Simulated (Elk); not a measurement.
# HgTe (Coloradoite) (F-43m) in Elk: equation of state

Aim: energy against volume of HgTe (Coloradoite) in PBEsol, for its equilibrium volume and stiffness.

Everything below comes from runs of Elk 11.2.3 (patched build). Logs are shortened: lines on timing, memory, paths and dates and some standing lists are left out, and cuts for length are marked.

**The experiment to reproduce.**

A printed reference work, monograph reports, for a bulk crystal of HgTe: bulk modulus 43 GPa.

The results are compared with them further down.

### Step 1. Starting point

Symmetry: F-43m, No. 216, cubic system. The conventional cell has a = 6.429 Å, b = 6.429 Å, c = 6.429 Å, α = 90.00°, β = 90.00°, γ = 90.00°. Hg (site symmetry -43m) has 4 Te at 2.78 Å as nearest neighbours. Around Te (site symmetry -43m) lie 4 Hg at 2.78 Å.

### Step 2. Equation of state, PBEsol, 31.22 Å³/atom (volume scaled by 0.94)

Contents of elk.in:

```
tasks
  0

xctype
  22

rgkmax
  10.0

gmaxvr
  20.0

lmaxapw
  10

lmaxo
  8

nrmtscf
  1.5

nxlo
  2

lorbcnd
  .true.

nempty
  8

epspot
  1e-06

epsengy
  1e-05

maxscl
  120

stype
  3

swidth
  0.001837466

tforce
  .true.

sppath
  './'

avec
  0.00000000000 5.95051994232 5.95051994232
  5.95051994232 0.00000000000 5.95051994232
  5.95051994232 5.95051994232 0.00000000000

atoms
  2
  'Hg.in'
  1
  0.0000000000 0.0000000000 0.0000000000   0.000 0.000 0.000
  'Te.in'
  1
  0.7500000000 0.7500000000 0.7500000000   0.000 0.000 0.000

ngridk
  7 7 7
```

Contents of Hg.in:

```
 'Hg'                                       : spsymb
 'mercury'                                  : spname
  -80.0000                                  : spzn
   365653.2015                              : spmass
  0.223607E-06    2.5600    36.5968    700    : rminsp, rmt, rmaxsp, nrmt
  22                                        : nstsp
   1   0   1   2.00000  T                   : nsp, lsp, ksp, occsp, spcore
   2   0   1   2.00000  T
   2   1   1   2.00000  T
   2   1   2   4.00000  T
   3   0   1   2.00000  T
   3   1   1   2.00000  T
   3   1   2   4.00000  T
   3   2   2   4.00000  T
   3   2   3   6.00000  T
   4   0   1   2.00000  T
   4   1   1   2.00000  T
   4   1   2   4.00000  T
   4   2   2   4.00000  T
   4   2   3   6.00000  T
   4   3   3   6.00000  T
   4   3   4   8.00000  T
   5   0   1   2.00000  T
   5   1   1   2.00000  F
   5   1   2   4.00000  F
   5   2   2   4.00000  F
   5   2   3   6.00000  F
   6   0   1   2.00000  F
   1                                        : apword
    0.1500   0  F                           : apwe0, apwdm, apwve
   0                                        : nlx
   5                                        : nlorb
   0   2                                    : lorbl, lorbord
    0.1500   0  F                           : lorbe0, lorbdm, lorbve
    0.1500   1  F
   1   2                                    : lorbl, lorbord
    0.1500   0  F                           : lorbe0, lorbdm, lorbve
    0.1500   1  F
   2   2                                    : lorbl, lorbord
    0.1500   0  F                           : lorbe0, lorbdm, lorbve
    0.1500   1  F
   1   2                                    : lorbl, lorbord
    0.1500   0  F                           : lorbe0, lorbdm, lorbve
   -2.2710   0  T
   2   2                                    : lorbl, lorbord
    0.1500   0  F                           : lorbe0, lorbdm, lorbve
   -0.3442   0  T
```

Contents of Te.in:

```
 'Te'                                       : spsymb
 'tellurium'                                : spname
  -52.0000                                  : spzn
   232600.5708                              : spmass
  0.277350E-06    2.3700    40.9670    600    : rminsp, rmt, rmaxsp, nrmt
  17                                        : nstsp
   1   0   1   2.00000  T                   : nsp, lsp, ksp, occsp, spcore
   2   0   1   2.00000  T
   2   1   1   2.00000  T
   2   1   2   4.00000  T
   3   0   1   2.00000  T
   3   1   1   2.00000  T
   3   1   2   4.00000  T
   3   2   2   4.00000  T
   3   2   3   6.00000  T
   4   0   1   2.00000  T
   4   1   1   2.00000  T
   4   1   2   4.00000  T
   4   2   2   4.00000  F
   4   2   3   6.00000  F
   5   0   1   2.00000  F
   5   1   1   2.00000  F
   5   1   2   2.00000  F
   1                                        : apword
    0.1500   0  F                           : apwe0, apwdm, apwve
   0                                        : nlx
   5                                        : nlorb
   0   2                                    : lorbl, lorbord
    0.1500   0  F                           : lorbe0, lorbdm, lorbve
    0.1500   1  F
   1   2                                    : lorbl, lorbord
    0.1500   0  F                           : lorbe0, lorbdm, lorbve
    0.1500   1  F
   2   2                                    : lorbl, lorbord
    0.1500   0  F                           : lorbe0, lorbdm, lorbve
    0.1500   1  F
   2   2                                    : lorbl, lorbord
    0.1500   0  F                           : lorbe0, lorbdm, lorbve
   -1.5022   0  T
   0   2                                    : lorbl, lorbord
    0.1500   0  F                           : lorbe0, lorbdm, lorbve
   -0.5594   0  T
```

Potentials or basis: APW+lo converged.

Command:

```sh
$ OMP_NUM_THREADS=2 elk
```

INFO.OUT:

```text
┌─────────────────────────┐
│ Elk code version 11.2.3 │
└─────────────────────────┘

All units are atomic (Hartree, Bohr, etc.)

┌─────────────────────────────────────────────────┐
│ Ground-state run starting from atomic densities │
└─────────────────────────────────────────────────┘

Lattice vectors :
   0.000000000       5.950519942       5.950519942
   5.950519942       0.000000000       5.950519942
   5.950519942       5.950519942       0.000000000

Reciprocal lattice vectors :
 -0.5279526300      0.5279526300      0.5279526300
  0.5279526300     -0.5279526300      0.5279526300
  0.5279526300      0.5279526300     -0.5279526300

Unit cell volume      :    421.4002032
Brillouin zone volume :   0.5886333503

Muffin-tin inner radius fraction :   0.1000000000E-01

Nuclei treated as point charges

Species : 1 (Hg)
 parameters loaded from : Hg.in
 name : mercury
 nuclear charge    :   -80.00000000
 electronic charge :    80.00000000
 atomic mass :    365653.2015
 muffin-tin radius :    2.560000000
 number of radial points in muffin-tin :   1049
 inner part over the whole radius :   0.9953850989E-02
 number on inner part of muffin-tin    :    759
 approximate nuclear radius :   0.1038385165E-03
 number of mesh points to nuclear radius :    413
 atomic positions (lattice), magnetic fields (Cartesian) :
  1 :   0.00000000  0.00000000  0.00000000    0.00000000  0.00000000  0.00000000

Species : 2 (Te)
 parameters loaded from : Te.in
 name : tellurium
 nuclear charge    :   -52.00000000
 electronic charge :    52.00000000
 atomic mass :    232600.5708
 muffin-tin radius :    2.370000000
 number of radial points in muffin-tin :    897
 inner part over the whole radius :   0.9840002498E-02
 number on inner part of muffin-tin    :    644
 approximate nuclear radius :   0.8944870508E-04
 number of mesh points to nuclear radius :    339
 atomic positions (lattice), magnetic fields (Cartesian) :
  1 :   0.75000000  0.75000000  0.75000000    0.00000000  0.00000000  0.00000000

Total number of atoms per unit cell :    2
Total muffin-tin volume :    126.0376353
 ratio of muffin-tin to unit cell volume :   0.2990924881

Spin treatment :
 spin-unpolarised

Number of Bravais lattice symmetries :   48
Number of crystal symmetries         :   24
Crystal has no inversion symmetry
Complex Hermitian eigensolver will be used

k-point grid :      7     7     7
k-point offset :    0.000000000       0.000000000       0.000000000
k-point set is reduced with full crystal symmetry group
Total number of k-points :       30

Muffin-tin radius times maximum |G+k| :    10.00000000
 using average radius
Maximum |G+k| for APW functions       :    4.056795132
Maximum (1/2)|G+k|²                   :    8.228793371
Maximum |G| for potential and density :    20.00000000
Constant for pseudocharge density :   13
 order of it for each species :   20  20
 order of it for pair densities of each species (exact exchange by exxq0 0: 22) :   20  18
Radial integration step length :    1

G-vector grid sizes :     54    54    54
Number of G-vectors :    57001

Maximum angular momentum used for
 APW functions            :   10
 outer part of muffin-tin :    8
 inner part of muffin-tin :    2

Total nuclear charge    :   -132.0000000
Total core charge       :    98.00000000
Total valence charge    :    34.00000000
Total excess charge     :    0.000000000
Total electronic charge :    132.0000000

Effective Wigner radius, rₛ :   0.9134344777

Number of empty states         :     16
Total number of valence states :     34
Total number of core states    :     98

Conduction state local-orbitals added automatically
Third-order local-orbitals added for an l without core states : F
Total number of local-orbitals :    226

Exchange-correlation functional :     22     0     0
 PBEsol, Phys. Rev. Lett. 100, 136406 (2008)
 gradient requirement :    1
 generalised gradient approximation (GGA)

Smearing type :    3
[... 16 lines left out ...]

Energies :
 Fermi                       :     0.80979465804786E-01
 sum of occupied eigenvalues :     -16254.829426953
 electron kinetic            :      29860.510272361
 core electron kinetic       :      29489.650715714
 Coulomb                     :     -55770.191606541
 Coulomb potential           :     -45401.921239656
 nuclear-nuclear             :     -2033.9689666887
 electron-nuclear            :     -62102.838064293
 Madelung                    :     -33069.230986713
 xc potential                :     -713.41845965863
 exchange                    :     -532.68401504730
 correlation                 :     -8.6896251278976
 electron entropic           :    -0.23041291871281E-04
 total energy                :     -26451.054997396

Density of states at Fermi energy :    2.190760708
 (states/Hartree/unit cell)

Estimated indirect band gap :   0.2957754503E-01
 from k-point 1 to k-point 5
Estimated direct band gap   :   0.4110526303E-01
 at k-point 2

Charges :
 core                        :    98.00000000
 valence                     :    34.00000000
 interstitial                :    4.294192621
 muffin-tins (core leakage)
  species : 1 (Hg)
   atom 1                    :    78.31021594     (  0.2942751876E-03)
  species : 2 (Te)
   atom 1                    :    49.39559143     (  0.1487177407E-02)
 total in muffin-tins        :    127.7058074
 total calculated charge     :    131.9983308
 total charge                :    132.0000000
 error                       :   0.1669156689E-02

┌─────────────────┐
│ Loop number : 2 │
└─────────────────┘

Energies :
 Fermi                       :     0.81999353036660E-01
 sum of occupied eigenvalues :     -16254.818587884
 electron kinetic            :      29860.161709239
 core electron kinetic       :      29489.348762634
 Coulomb                     :     -55770.329324380
 Coulomb potential           :     -45401.772106327
 nuclear-nuclear             :     -2033.9689666887
 electron-nuclear            :     -62103.260662638
 Madelung                    :     -33069.443271217
 xc potential                :     -713.20819079563
 exchange                    :     -532.69055539546
 correlation                 :     -8.6897222440953
 electron entropic           :    -0.23042673708176E-04
 total energy                :     -26451.547915824

Density of states at Fermi energy :    2.190821197
 (states/Hartree/unit cell)

Estimated indirect band gap :   0.2952720157E-01
 from k-point 1 to k-point 4
Estimated direct band gap   :   0.4110280915E-01
 at k-point 7

Charges :
 core                        :    98.00000000
 valence                     :    34.00000000
 interstitial                :    4.291922265
 muffin-tins (core leakage)
  species : 1 (Hg)
   atom 1                    :    78.31474042     (  0.2938252698E-03)
  species : 2 (Te)
   atom 1                    :    49.39333732     (  0.1487059713E-02)
 total in muffin-tins        :    127.7080777
 total calculated charge     :    131.9983312
 total charge                :    132.0000000
 error                       :   0.1668773846E-02

RMS change in Kohn-Sham potential (target) :   0.1468049275     (  0.1000000000E-05)
Absolute change in total energy (target)   :   0.4929184275     (  0.1000000000E-04)

[... 13 loops left out; their totals and residuals stand in TOTENERGY.OUT and RMSDVS.OUT ...]

┌──────────────────┐
│ Loop number : 16 │
└──────────────────┘

Energies :
 Fermi                       :     0.20746617694157
 sum of occupied eigenvalues :     -16243.014533979
 electron kinetic            :      29865.767613968
 core electron kinetic       :      29490.775373702
 Coulomb                     :     -55774.645717294
 Coulomb potential           :     -45395.698170582
 nuclear-nuclear             :     -2033.9689666887
 electron-nuclear            :     -62117.585451349
 Madelung                    :     -33076.796632003
 xc potential                :     -713.08397736468
 exchange                    :     -532.91860099104
 correlation                 :     -8.6933446478539
 electron entropic           :    -0.23155828330955E-04
 total energy                :     -26450.490072121

Density of states at Fermi energy :    2.195284994
 (states/Hartree/unit cell)

Estimated indirect band gap :   0.2414815061E-01
 from k-point 1 to k-point 5
Estimated direct band gap   :   0.3829132485E-01
 at k-point 2

Charges :
 core                        :    98.00000000
 valence                     :    34.00000000
 interstitial                :    4.205812578
 muffin-tins (core leakage)
  species : 1 (Hg)
   atom 1                    :    78.48868424     (  0.2771112356E-03)
  species : 2 (Te)
   atom 1                    :    49.30550318     (  0.1458037756E-02)
 total in muffin-tins        :    127.7941874
 total calculated charge     :    131.9983553
 total charge                :    132.0000000
 error                       :   0.1644724490E-02

RMS change in Kohn-Sham potential (target) :   0.3184363860E-07 (  0.1000000000E-05)
Absolute change in total energy (target)   :   0.7016926247E-05 (  0.1000000000E-04)

Convergence targets achieved

┌──────────────────┐
│ Loop number : 17 │
└──────────────────┘

Energies :
 Fermi                       :     0.20746619296466
 sum of occupied eigenvalues :     -16243.014532453
 electron kinetic            :      29865.767615693
 core electron kinetic       :      29490.775375388
 Coulomb                     :     -55774.645718305
 Coulomb potential           :     -45395.698171353
 nuclear-nuclear             :     -2033.9689666887
 electron-nuclear            :     -62117.585452478
 Madelung                    :     -33076.796632629
 xc potential                :     -713.08397679376
 exchange                    :     -532.91860100008
 correlation                 :     -8.6933446483375
 electron entropic           :    -0.23155828313158E-04
 total energy                :     -26450.490071416

Density of states at Fermi energy :    2.195284993
 (states/Hartree/unit cell)

Estimated indirect band gap :   0.2414814729E-01
 from k-point 1 to k-point 5
Estimated direct band gap   :   0.3829132354E-01
 at k-point 7

Charges :
 core                        :    98.00000000
 valence                     :    34.00000000
 interstitial                :    4.205812582
 muffin-tins (core leakage)
  species : 1 (Hg)
   atom 1                    :    78.48868424     (  0.2771112328E-03)
  species : 2 (Te)
   atom 1                    :    49.30550318     (  0.1458037771E-02)
 total in muffin-tins        :    127.7941874
 total calculated charge     :    131.9983553
 total charge                :    132.0000000
 error                       :   0.1644724491E-02

┌──────────────────────────────┐
│ Self-consistent loop stopped │
└──────────────────────────────┘

Warning : core states of species 1 leak from the muffin-tin :   0.2771112328E-03

Warning : core states of species 2 leak from the muffin-tin :   0.1458037771E-02

Wrote STATE.OUT

Warning : forces can be off the total's slope at a low rgkmax or by a GGA

Forces :
 species :    1 (Hg)
  atom :    1
   Hellmann-Feynman          :     0.00000000    0.00000000   -0.00000000
   IBS                       :    -0.00000000   -0.00000000    0.00000000
   total force               :     0.00000000    0.00000000    0.00000000
   total magnitude           :     0.00000000
 species :    2 (Te)
  atom :    1
   Hellmann-Feynman          :     0.00000000    0.00000000   -0.00000000
   IBS                       :    -0.00000000   -0.00000000    0.00000000
   total force               :    -0.00000000   -0.00000000   -0.00000000
   total magnitude           :     0.00000000
```

It took 2 min on 2 threads of Arm Neoverse V1, shared host; peak memory 0.26 GiB.

What came out:

```yaml
Free_energy: -719754.5017 eV
Band_gap_on_the_k_mesh: none (metal or under the smearing width)
Density_of_states_at_the_Fermi_level: 0.08 states/eV per cell
```

Caveat: some core charge leaks from the spheres.

### Step 3. Equation of state, PBEsol, 31.89 Å³/atom (volume scaled by 0.96)

elk.in: that of step 2 with these lines changed.

```diff
@@ -52,5 +52,5 @@
 avec
-  0.00000000000 5.95051994232 5.95051994232
-  5.95051994232 0.00000000000 5.95051994232
-  5.95051994232 5.95051994232 0.00000000000
+  0.00000000000 5.99242639302 5.99242639302
+  5.99242639302 0.00000000000 5.99242639302
+  5.99242639302 5.99242639302 0.00000000000
```

Hg.in is that of step 2.

Te.in is that of step 2.

Potentials or basis: APW+lo converged.

Command:

```sh
$ OMP_NUM_THREADS=2 elk
```

It took 2.1 min on 2 threads of Arm Neoverse V1, shared host; peak memory 0.26 GiB.

The run converged. Its results:

```
Free energy                          : -719754.5414 eV
Band gap on the k mesh               : none (metal or under the smearing width)
Density of states at the Fermi level : 0.08 states/eV per cell
```

Caveat: some core charge leaks from the spheres.

### Step 4. Equation of state, PBEsol, 32.55 Å³/atom (volume scaled by 0.98)

elk.in: that of step 3 with these lines changed.

```diff
@@ -52,5 +52,5 @@
 avec
-  0.00000000000 5.99242639302 5.99242639302
-  5.99242639302 0.00000000000 5.99242639302
-  5.99242639302 5.99242639302 0.00000000000
+  0.00000000000 6.03375477744 6.03375477744
+  6.03375477744 0.00000000000 6.03375477744
+  6.03375477744 6.03375477744 0.00000000000
```

Hg.in is that of step 3.

Te.in is that of step 3.

Command:

```sh
$ OMP_NUM_THREADS=2 elk
```

Run time: 2.2 min. Hardware: 2 threads of Arm Neoverse V1, shared host; peak memory 0.27 GiB.

Results (log left out):

```
Free energy                          : -719754.5705 eV
Band gap on the k mesh               : none (metal or under the smearing width)
Density of states at the Fermi level : 0.08 states/eV per cell
```

Caveat: some core charge leaks from the spheres.

### Step 5. Equation of state, PBEsol, 33.88 Å³/atom (volume scaled by 1.02)

elk.in: that of step 4 with these lines changed.

```diff
@@ -52,5 +52,5 @@
 avec
-  0.00000000000 6.03375477744 6.03375477744
-  6.03375477744 0.00000000000 6.03375477744
-  6.03375477744 6.03375477744 0.00000000000
+  0.00000000000 6.11475443997 6.11475443997
+  6.11475443997 0.00000000000 6.11475443997
+  6.11475443997 6.11475443997 0.00000000000
```

Hg.in is that of step 4.

Te.in is that of step 4.

Command:

```sh
$ OMP_NUM_THREADS=2 elk
```

Wall time 2.3 min (2 threads of Arm Neoverse V1, shared host); peak memory 0.27 GiB.

The run converged. Its results:

| Item | Value |
| --- | --- |
| Free energy | -719754.6009 eV |
| Band gap on the k mesh | none (metal or under the smearing width) |
| Density of states at the Fermi level | 0.08 states/eV per cell |

Caveat: some core charge leaks from the spheres.

### Step 6. Equation of state, PBEsol, 34.54 Å³/atom (volume scaled by 1.04)

elk.in: that of step 5 with these lines changed.

```diff
@@ -52,5 +52,5 @@
 avec
-  0.00000000000 6.11475443997 6.11475443997
-  6.11475443997 0.00000000000 6.11475443997
-  6.11475443997 6.11475443997 0.00000000000
+  0.00000000000 6.15446175024 6.15446175024
+  6.15446175024 0.00000000000 6.15446175024
+  6.15446175024 6.15446175024 0.00000000000
```

Hg.in is that of step 5.

Te.in is that of step 5.

Potentials or basis: APW+lo converged.

Command:

```sh
$ OMP_NUM_THREADS=2 elk
```

Run time: 2.4 min. Hardware: 2 threads of Arm Neoverse V1, shared host; peak memory 0.27 GiB.

Results (log left out):

```yaml
Free_energy: -719754.6041 eV
Band_gap_on_the_k_mesh: none (metal or under the smearing width)
Density_of_states_at_the_Fermi_level: 0.09 states/eV per cell
```

Caveat: some core charge leaks from the spheres.

(Continued in part 2 of 2.)
